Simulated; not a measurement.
CaSe: equation of state with LDA

CaSe:

```
Se Ca
1.0
     0.00000    2.95600    2.95600
     2.95600    0.00000    2.95600
     2.95600    2.95600    0.00000
Se Ca
1 1
Direct
  0.50000 0.50000 0.50000
  0.00000 0.00000 0.00000
```

| Quantity | Value |
| --- | --- |
| Program | unnamed code |
| Task | equation of state |
| Functional | LDA |
| Potentials or basis | built-in PAW |
| Cutoff | 420 eV |
| Density cutoff | 1680 eV |
| k mesh | 8 × 8 × 8 |
| Occupations | fermi-dirac, width 0.05 eV |
| Spin | no spin polarisation |

The equilibrium volume is 24.28 Å³/atom (rough: see the caveat) and the bulk modulus is 57 GPa (rough).

Energy against volume, from the lowest point:
| volume (Å³/atom) | energy (meV/atom) |
| --- | --- |
| 24.280 | 0.00 |
| 24.796 | 1.92 |
| 25.313 | 7.36 |
| 25.829 | 15.96 |
| 26.346 | 27.39 |
| 26.863 | 41.36 |
| 27.379 | 57.60 |

All runs of the series together: 4 s on 2 threads of Intel(R) Xeon(R) 6975P-C (Granite Rapids), on a shared host.

Caveat: the minimum lies near or beyond the end of the volumes run.
